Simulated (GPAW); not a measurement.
# Zn (P6_3/mmc) in GPAW: further runs

One crystal, Zn, is run at these levels: PBEsol; tasks: relaxation of cell and atoms.

Program: GPAW 26.7.0. These are calculated values, not measurements. Logs are shortened: lines on timing, memory, paths and dates and some standing lists are left out, and cuts for length are marked. The log counts tension as positive stress, the text compression.

### Step 1. The structure

It takes space group P6_3/mmc (No. 194, hexagonal). Conventional cell: a = 2.670 Å, b = 2.670 Å, c = 4.966 Å, α = 90.00°, β = 90.00°, γ = 120.00°. Zn (site symmetry -6m2) is surrounded by 12 Zn at 2.67 to 2.92 Å.

### Step 2. Relaxation of cell and atoms, PBEsol

run.py

```python
from ase import Atoms
from ase.filters import FrechetCellFilter
from ase.io import write
from ase.optimize import BFGS
from gpaw import GPAW, PW, setup_paths

setup_paths.insert(0, '.')

atoms = Atoms(['Zn', 'Zn'],
              cell=[[2.67, 0.0, 0.0],
                    [-1.335, 2.3122878281, 0.0],
                    [0.0, 0.0, 4.966]],
              scaled_positions=[[0.6666666667, 0.3333333333, 0.75],
                                [0.3333333333, 0.6666666667, 0.25]],
              pbc=True)

calc = GPAW(mode=PW(600),
            xc='PBEsol',
            kpts={'size': (8, 8, 4), 'gamma': True},
            occupations={'name': 'fermi-dirac', 'width': 0.05},
            nbands=21,
            convergence={'density': 1e-05, 'forces': 0.0001},
            maxiter=150,
            txt='gpaw.txt')
atoms.calc = calc
opt = BFGS(FrechetCellFilter(atoms), trajectory='relax.traj', logfile='-')
done = opt.run(fmax=0.02, steps=60)
calc.write('gs.gpw')
write('result.traj', atoms)
print('Converged:', done)
print('Cell:', atoms.cell.cellpar().round(4))
print('Volume:', round(atoms.get_volume(), 4))
print(atoms.get_scaled_positions().round(5))
```

Potentials or basis: PAW data sets generated in the run's folder for this functional, pw.

The run is started by

```bash
$ gpaw-setup -f PBEsol Zn
$ OMP_NUM_THREADS=1 python run.py
```

gpaw.txt:

```text
__  _  _
 | _ |_)|_||  |
 |__||  | ||/\| - 26.7.0

Input parameters:
  mode=PW(ecut=600.0),
  convergence={'density': 1e-05, 'forces': 0.0001},
  kpts=MonkhorstPack(size=(8, 8, 4), gamma=True),
  maxiter=150,
  nbands=21,
  occupations=Occupations(name='fermi-dirac', width=0.05),
  xc=XC(name='PBEsol')

Diagonalizing LCAO Hamiltonian
Converting LCAO to pw mode

          Zn

        Zn

Atoms  # Å, Bohr magnetons
|   | symbol |         x |        y |        z |    initial magnetic moments |
|---|--------|-----------|----------|----------|-----------------------------|
| 0 |     Zn |  1.335000 | 0.770763 | 3.724500 | ( 0.0000,  0.0000,  0.0000) |
| 1 |     Zn | -0.000000 | 1.541525 | 1.241500 | ( 0.0000,  0.0000,  0.0000) |

Unit cell  # Å
| periodic |         x |        y |        z |  lengths |     angles |
|----------|-----------|----------|----------|----------|------------|
|      yes |  2.670000 | 0.000000 | 0.000000 | 2.670000 |  90.000000 |
|      yes | -1.335000 | 2.312288 | 0.000000 | 2.670000 |  90.000000 |
|      yes |  0.000000 | 0.000000 | 4.966000 | 4.966000 | 120.000000 |

Number of symmetries: 12
Symmetry operations  # r_c * U_cc + t_c -> r_c
|    | kind |            matrix            |
|----|------|------------------------------|
|  0 |  σ   |  1, 1, 0,  0,-1, 0,  0, 0, 1 |
|  1 |  S6  |  1, 1, 0, -1, 0, 0,  0, 0,-1 |
|  2 |  E   |  1, 0, 0,  0, 1, 0,  0, 0, 1 |
|  3 |  C2  |  1, 0, 0, -1,-1, 0,  0, 0,-1 |
|  4 |  C2  |  0, 1, 0,  1, 0, 0,  0, 0,-1 |
|  5 |  C3  |  0, 1, 0, -1,-1, 0,  0, 0, 1 |
|  6 |  S6  |  0,-1, 0,  1, 1, 0,  0, 0,-1 |
|  7 |  σ   |  0,-1, 0, -1, 0, 0,  0, 0, 1 |
|  8 |  σ   | -1, 0, 0,  1, 1, 0,  0, 0, 1 |
[... 168 lines left out ...]
No gap
No difference between direct/indirect transitions

Stress tensor  # eV/Ang^3
|         x |         y |         z |
|-----------|-----------|-----------|
|  0.029866 | -0.000000 |  0.000000 |
| -0.000000 |  0.029866 | -0.000000 |
|  0.000000 | -0.000000 |  0.047007 |

Forces  # eV/Ang
|        x |        y |        z |
|----------|----------|----------|
|  0.00000 | -0.00000 |  0.00000 |  # Zn   0
| -0.00000 |  0.00000 | -0.00000 |  # Zn   1

Interpolating wave functions to new cell

          Zn

        Zn

Atoms  # Å, Bohr magnetons
|   | symbol |         x |        y |        z |    initial magnetic moments |
|---|--------|-----------|----------|----------|-----------------------------|
| 0 |     Zn |  1.330641 | 0.768246 | 3.705379 | ( 0.0000,  0.0000,  0.0000) |
| 1 |     Zn | -0.000000 | 1.536492 | 1.235126 | ( 0.0000,  0.0000,  0.0000) |

Unit cell  # Å
| periodic |         x |        y |        z |  lengths |     angles |
|----------|-----------|----------|----------|----------|------------|
|      yes |  2.661283 | 0.000000 | 0.000000 | 2.661283 |  90.000000 |
|      yes | -1.330641 | 2.304739 | 0.000000 | 2.661283 |  90.000000 |
|      yes |  0.000000 | 0.000000 | 4.940505 | 4.940505 | 120.000000 |

Number of symmetries: 12
Symmetry operations  # r_c * U_cc + t_c -> r_c
|    | kind |            matrix            |
|----|------|------------------------------|
|  0 |  σ   |  1, 1, 0,  0,-1, 0,  0, 0, 1 |
|  1 |  S6  |  1, 1, 0, -1, 0, 0,  0, 0,-1 |
|  2 |  E   |  1, 0, 0,  0, 1, 0,  0, 0, 1 |
|  3 |  C2  |  1, 0, 0, -1,-1, 0,  0, 0,-1 |
|  4 |  C2  |  0, 1, 0,  1, 0, 0,  0, 0,-1 |
|  5 |  C3  |  0, 1, 0, -1,-1, 0,  0, 0, 1 |
|  6 |  S6  |  0,-1, 0,  1, 1, 0,  0, 0,-1 |
|  7 |  σ   |  0,-1, 0, -1, 0, 0,  0, 0, 1 |
|  8 |  σ   | -1, 0, 0,  1, 1, 0,  0, 0, 1 |
[... 166 lines left out ...]
No gap
No difference between direct/indirect transitions

Stress tensor  # eV/Ang^3
|        x |         y |         z |
|----------|-----------|-----------|
| 0.024376 |  0.000000 |  0.000000 |
| 0.000000 |  0.024376 | -0.000000 |
| 0.000000 | -0.000000 |  0.045081 |

Forces  # eV/Ang
|       x |        y |        z |
|---------|----------|----------|
| 0.00000 | -0.00000 | -0.00004 |  # Zn   0
| 0.00000 |  0.00000 |  0.00004 |  # Zn   1

Interpolating wave functions to new cell

          Zn
[... 142 lines left out ...]
SCF iterations
|iter     | |      energy | eigst |  dens |force |
|---------|-|-------------|-------|-------|------|
|iter:   1| |   -3.463616 | +0.25 |       |      |
|iter:   2| |   -3.425010 | -2.32 | -1.53 |      |
|iter:   3| |   -3.316427 | -2.03 | -1.59 |      |
|iter:   4| |   -3.313119 | -3.62 | -2.17 |      |
|iter:   5| |   -3.313183c| -3.50 | -2.46 |      |
|iter:   6| |   -3.313238c| -5.20 | -3.36 |      |
|iter:   7| |   -3.313238c| -6.06 | -3.72 |      |
|iter:   8| |   -3.313237c| -7.64c| -4.33 |      |
|iter:   9| |   -3.313237c| -7.83c| -4.65 |      |
|iter:  10| |   -3.313237c| -8.53c| -6.11c|      |
|iter:  11| |   -3.313237c|-10.06c| -6.56c|-4.10c|

Converged in 11 steps
Energy contributions relative to reference atoms: (reference = -97645.491220)

Energy contributions:
  Kinetic:          -3.927840
  Coulomb:           7.754003
  Zero:             -0.073826
  External:          0.000000
  Xc:               -7.063547
  Entropy:          -0.004052
  Spinorbit:         0.000000
  ----------------------------
  Free energy:      -3.315263
  Extrapolated:     -3.313237
[... 26 lines left out ...]
No gap
No difference between direct/indirect transitions

Stress tensor  # eV/Ang^3
|         x |         y |        z |
|-----------|-----------|----------|
| -0.027365 | -0.000000 | 0.000000 |
| -0.000000 | -0.027365 | 0.000000 |
|  0.000000 |  0.000000 | 0.012119 |

Forces  # eV/Ang
|        x |       y |        z |
|----------|---------|----------|
| -0.00000 | 0.00000 |  0.00004 |  # Zn   0
|  0.00000 | 0.00000 | -0.00004 |  # Zn   1

Interpolating wave functions to new cell

          Zn
[... 195 lines left out ...]
No gap
No difference between direct/indirect transitions

Stress tensor  # eV/Ang^3
|         x |         y |        z |
|-----------|-----------|----------|
| -0.015612 |  0.000000 | 0.000000 |
|  0.000000 | -0.015612 | 0.000000 |
|  0.000000 |  0.000000 | 0.019461 |

Forces  # eV/Ang
|        x |       y |        z |
|----------|---------|----------|
|  0.00000 | 0.00000 |  0.00003 |  # Zn   0
| -0.00000 | 0.00000 | -0.00003 |  # Zn   1

Interpolating wave functions to new cell

          Zn
[... 194 lines left out ...]
No gap
No difference between direct/indirect transitions

Stress tensor  # eV/Ang^3
|         x |         y |        z |
|-----------|-----------|----------|
| -0.009020 |  0.000000 | 0.000000 |
|  0.000000 | -0.009020 | 0.000000 |
| -0.000000 |  0.000000 | 0.018476 |

Forces  # eV/Ang
|        x |        y |        z |
|----------|----------|----------|
|  0.00000 |  0.00000 |  0.00004 |  # Zn   0
| -0.00000 | -0.00000 | -0.00004 |  # Zn   1

Interpolating wave functions to new cell

          Zn
[... 194 lines left out ...]
No gap
No difference between direct/indirect transitions

Stress tensor  # eV/Ang^3
|         x |         y |        z |
|-----------|-----------|----------|
| -0.005197 |  0.000000 | 0.000000 |
| -0.000000 | -0.005197 | 0.000000 |
| -0.000000 |  0.000000 | 0.031040 |

Forces  # eV/Ang
|        x |        y |        z |
|----------|----------|----------|
| -0.00000 | -0.00000 |  0.00004 |  # Zn   0
|  0.00000 |  0.00000 | -0.00004 |  # Zn   1

Interpolating wave functions to new cell

          Zn
[... 196 lines left out ...]
No gap
No difference between direct/indirect transitions

Stress tensor  # eV/Ang^3
|         x |         y |         z |
|-----------|-----------|-----------|
| -0.007377 |  0.000000 |  0.000000 |
|  0.000000 | -0.007377 | -0.000000 |
| -0.000000 | -0.000000 | -0.014227 |

Forces  # eV/Ang
|        x |       y |        z |
|----------|---------|----------|
| -0.00000 | 0.00000 | -0.00005 |  # Zn   0
|  0.00000 | 0.00000 |  0.00005 |  # Zn   1

Interpolating wave functions to new cell

          Zn
[... 195 lines left out ...]
No gap
No difference between direct/indirect transitions

Stress tensor  # eV/Ang^3
|         x |         y |        z |
|-----------|-----------|----------|
| -0.001711 |  0.000000 | 0.000000 |
|  0.000000 | -0.001711 | 0.000000 |
|  0.000000 |  0.000000 | 0.005405 |

Forces  # eV/Ang
|       x |       y |        z |
|---------|---------|----------|
| 0.00000 | 0.00000 | -0.00004 |  # Zn   0
| 0.00000 | 0.00000 |  0.00004 |  # Zn   1

Interpolating wave functions to new cell

          Zn
[... 194 lines left out ...]
No gap
No difference between direct/indirect transitions

Stress tensor  # eV/Ang^3
|         x |         y |         z |
|-----------|-----------|-----------|
|  0.001491 | -0.000000 |  0.000000 |
| -0.000000 |  0.001491 |  0.000000 |
|  0.000000 |  0.000000 | -0.000334 |

Forces  # eV/Ang
|        x |       y |        z |
|----------|---------|----------|
|  0.00000 | 0.00000 | -0.00006 |  # Zn   0
| -0.00000 | 0.00000 |  0.00006 |  # Zn   1

Interpolating wave functions to new cell

          Zn
[... 194 lines left out ...]
No gap
No difference between direct/indirect transitions

Stress tensor  # eV/Ang^3
|         x |         y |         z |
|-----------|-----------|-----------|
| -0.000107 | -0.000000 |  0.000000 |
| -0.000000 | -0.000107 |  0.000000 |
| -0.000000 |  0.000000 | -0.000122 |

Forces  # eV/Ang
|        x |        y |        z |
|----------|----------|----------|
| -0.00000 |  0.00000 | -0.00006 |  # Zn   0
|  0.00000 | -0.00000 |  0.00006 |  # Zn   1

# Writing to gs.gpw (mode='')
```

Wall time 3.5 min (1 thread of Intel Xeon at 2.50GHz (Skylake/Cascade Lake), shared host); peak memory 0.25 GiB.

What came out:

```
Free energy                            : -3.3663 eV
Relaxed volume                         : 13.92 Å³/atom
Relaxed cell                           : a = 2.683 Å, b = 2.683 Å, c = 4.464 Å, α = 90.00°, β = 90.00°, γ = 120.00°
Space group after relaxing (to 0.05 Å) : P6_3/mmc (No. 194)
Energy gained by relaxing              : 53.6 meV/atom
Ionic steps                            : 10
Pressure after relaxing                : 0.0 GPa
Band gap on the k mesh                 : none (metal or under the smearing width)
```

The path:
| step | energy change (eV) | largest force (eV/Å) | pressure (GPa) | volume (Å³) |
| --- | --- | --- | --- | --- |
| 1 | 0.0000 | 0.0000 | -5.70 | 30.66 |
| 2 | -0.0125 | 0.0000 | -5.01 | 30.30 |
| 3 | -0.0547 | 0.0000 | 2.28 | 27.63 |
| 4 | -0.0590 | 0.0000 | 0.63 | 28.07 |
| 5 | -0.0630 | 0.0000 | -0.02 | 28.22 |
| 6 | -0.0753 | 0.0000 | -1.10 | 28.26 |
| 7 | -0.1048 | 0.0001 | 1.55 | 27.42 |
| 8 | -0.1068 | 0.0000 | -0.11 | 27.87 |
| 9 | -0.1072 | 0.0001 | -0.14 | 27.88 |
| 10 | -0.1072 | 0.0001 | 0.02 | 27.83 |

Final structure:
```cif
data_structure
_symmetry_space_group_name_H-M 'P 1'
_symmetry_Int_Tables_number 1
_cell_length_a 2.6832
_cell_length_b 2.6832
_cell_length_c 4.4640
_cell_angle_alpha 90.000
_cell_angle_beta 90.000
_cell_angle_gamma 120.000
_cell_volume 27.83
loop_
_atom_site_label
_atom_site_type_symbol
_atom_site_fract_x
_atom_site_fract_y
_atom_site_fract_z
_atom_site_occupancy
Zn1 Zn 0.66667 0.33333 0.75000 1
Zn2 Zn 0.33333 0.66667 0.25000 1
```

Levels at points of the mesh, in eV from the Fermi level:
```tsv
k point	band 10	band 11	band 12	band 13	band 14	band 15
(0.00, 0.00, 0.00)	-7.20	-7.20	-3.52	-1.59	16.17	16.17
(0.00, 0.00, 0.50)	-7.33	-7.33	-7.33	7.19	7.19	17.84
(0.50, 0.50, 0.00)	-7.07	-3.55	-2.81	3.63	3.66	5.33
(0.50, 0.50, 0.50)	-7.09	-2.38	-2.38	-0.08	-0.08	11.33
```

Caveat: the real-space grid changes only in steps as the cell moves.

### Step 3. Relaxation of cell and atoms, PBEsol, target pressure 2 GPa, at which the enthalpy is minimised

Changes to run.py since step 2:

```diff
@@ -4,2 +4,3 @@
 from ase.optimize import BFGS
+from ase.units import GPa
 from gpaw import GPAW, PW, setup_paths
@@ -25,3 +26,3 @@
 atoms.calc = calc
-opt = BFGS(FrechetCellFilter(atoms), trajectory='relax.traj', logfile='-')
+opt = BFGS(FrechetCellFilter(atoms, scalar_pressure=2 * GPa), trajectory='relax.traj', logfile='-')
 done = opt.run(fmax=0.02, steps=60)
```

Potentials or basis: PAW data sets generated in the run's folder for this functional, pw.

The run is started by

```bash
$ gpaw-setup -f PBEsol Zn
$ OMP_NUM_THREADS=1 python run.py
```

gpaw.txt:

```text
__  _  _
 | _ |_)|_||  |
 |__||  | ||/\| - 26.7.0

Input parameters:
  mode=PW(ecut=600.0),
  convergence={'density': 1e-05, 'forces': 0.0001},
  kpts=MonkhorstPack(size=(8, 8, 4), gamma=True),
  maxiter=150,
  nbands=21,
  occupations=Occupations(name='fermi-dirac', width=0.05),
  xc=XC(name='PBEsol')

Diagonalizing LCAO Hamiltonian
Converting LCAO to pw mode

          Zn

        Zn

Atoms  # Å, Bohr magnetons
|   | symbol |         x |        y |        z |    initial magnetic moments |
|---|--------|-----------|----------|----------|-----------------------------|
| 0 |     Zn |  1.335000 | 0.770763 | 3.724500 | ( 0.0000,  0.0000,  0.0000) |
| 1 |     Zn | -0.000000 | 1.541525 | 1.241500 | ( 0.0000,  0.0000,  0.0000) |
[... 403 lines left out ...]
No gap
No difference between direct/indirect transitions

Stress tensor  # eV/Ang^3
|        x |        y |        z |
|----------|----------|----------|
| 0.022267 | 0.000000 | 0.000000 |
[... 1092 lines left out ...]
Unit cell  # Å
| periodic |         x |         y |        z |  lengths |     angles |
|----------|-----------|-----------|----------|----------|------------|
|      yes |  2.667312 | -0.000000 | 0.000000 | 2.667312 |  90.000000 |
|      yes | -1.333656 |  2.309960 | 0.000000 | 2.667312 |  90.000000 |
|      yes |  0.000000 |  0.000000 | 4.494468 | 4.494468 | 120.000000 |

Number of symmetries: 12
Symmetry operations  # r_c * U_cc + t_c -> r_c
|    | kind |            matrix            |
|----|------|------------------------------|
|  0 |  σ   |  1, 1, 0,  0,-1, 0,  0, 0, 1 |
|  1 |  S6  |  1, 1, 0, -1, 0, 0,  0, 0,-1 |
|  2 |  E   |  1, 0, 0,  0, 1, 0,  0, 0, 1 |
|  3 |  C2  |  1, 0, 0, -1,-1, 0,  0, 0,-1 |
|  4 |  C2  |  0, 1, 0,  1, 0, 0,  0, 0,-1 |
|  5 |  C3  |  0, 1, 0, -1,-1, 0,  0, 0, 1 |
|  6 |  S6  |  0,-1, 0,  1, 1, 0,  0, 0,-1 |
|  7 |  σ   |  0,-1, 0, -1, 0, 0,  0, 0, 1 |
|  8 |  σ   | -1, 0, 0,  1, 1, 0,  0, 0, 1 |
[... 169 lines left out ...]
Stress tensor  # eV/Ang^3
|         x |         y |        z |
|-----------|-----------|----------|
| -0.008888 |  0.000000 | 0.000000 |
|  0.000000 | -0.008888 | 0.000000 |
| -0.000000 |  0.000000 | 0.007540 |

Forces  # eV/Ang
|        x |        y |        z |
|----------|----------|----------|
|  0.00000 | -0.00000 | -0.00006 |  # Zn   0
| -0.00000 |  0.00000 |  0.00006 |  # Zn   1

Interpolating wave functions to new cell

          Zn
[... 630 lines left out ...]
Forces  # eV/Ang
|        x |       y |        z |
|----------|---------|----------|
|  0.00000 | 0.00000 | -0.00002 |  # Zn   0
| -0.00000 | 0.00000 |  0.00002 |  # Zn   1

# Writing to gs.gpw (mode='')
```

stdout:

```text
Step          Energy          fmax
BFGS:    0       -2.878134        0.911958
BFGS:    1       -2.900462        0.855393
BFGS:    2       -2.963654        0.448698
BFGS:    3       -2.969958        0.331342
BFGS:    4       -2.974453        0.318400
BFGS:    5       -2.997317        0.435052
BFGS:    6       -3.000758        0.391704
BFGS:    7       -3.018416        0.277235
BFGS:    8       -3.020418        0.133142
BFGS:    9       -3.020817        0.110984
BFGS:   10       -3.022043        0.018726
Converged: True
Cell: [  2.6684   2.6684   4.4321  90.      90.     120.    ]
Volume: 27.3306
[[0.66667 0.33333 0.75   ]
 [0.33333 0.66667 0.25   ]]
```

Wall time 3.5 min (1 thread of Intel Xeon at 2.50GHz (Skylake/Cascade Lake), shared host); peak memory 0.25 GiB.

What came out:

- Free energy: -3.3632 eV
- Relaxed volume: 13.67 Å³/atom
- Relaxed cell: a = 2.668 Å, b = 2.668 Å, c = 4.432 Å, α = 90.00°, β = 90.00°, γ = 120.00°
- Space group after relaxing (to 0.05 Å): P6_3/mmc (No. 194)
- Energy change on relaxing (the enthalpy is what falls): -52.0 meV/atom
- Ionic steps: 11
- Pressure after relaxing: 1.9 GPa
- Band gap on the k mesh: none (metal or under the smearing width)

Stress tensor (GPa, compression positive):
```
1.78 0.00 0.00
0.00 1.78 0.00
0.00 0.00 2.14
```

The path:
```
step  energy change (eV)  largest force (eV/Å)  pressure (GPa)  volume (Å³)
   1              0.0000                0.0000           -5.70        30.66
   2             -0.0162                0.0000           -4.74        30.18
   3             -0.0402                0.0000            4.80        27.02
   4             -0.0536                0.0000            2.47        27.58
   5             -0.0592                0.0000            1.90        27.68
   6             -0.0823                0.0000            0.76        27.67
   7             -0.0905                0.0002           -0.17        27.95
   8             -0.1050                0.0001            0.55        27.69
   9             -0.1069                0.0000            0.56        27.68
  10             -0.1067                0.0000            0.73        27.64
  11             -0.1041                0.0000            1.90        27.33
```

Final structure:
```
Zn
1.0
     2.66841    0.00000    0.00000
    -1.33420    2.31091    0.00000
     0.00000    0.00000    4.43214
Zn
2
Cartesian
  1.3342 0.7703 3.3241
  0.0000 1.5406 1.1080
```

Levels at points of the mesh, in eV from the Fermi level:
| k point | band 8 | band 9 | band 10 | band 11 | band 12 | band 13 | band 14 | band 15 | band 16 | band 17 |
| --- | --- | --- | --- | --- | --- | --- | --- | --- | --- | --- |
| (0.00, 0.00, 0.00) | -7.68 | -7.68 | -7.27 | -7.27 | -3.64 | -1.57 | 16.32 | 16.32 | 18.05 | 18.17 |
| (0.00, 0.00, 0.50) | -7.93 | -7.40 | -7.40 | -7.40 | -7.40 | 7.28 | 7.28 | 18.02 | 18.02 | 18.02 |
| (0.50, 0.50, 0.00) | -7.20 | -7.19 | -7.13 | -3.66 | -2.86 | 3.65 | 3.66 | 5.43 | 6.15 | 9.01 |
| (0.50, 0.50, 0.50) | -7.27 | -7.15 | -7.15 | -2.48 | -2.48 | -0.08 | -0.08 | 11.41 | 11.41 | 12.51 |

Caveat: the real-space grid changes only in steps as the cell moves.
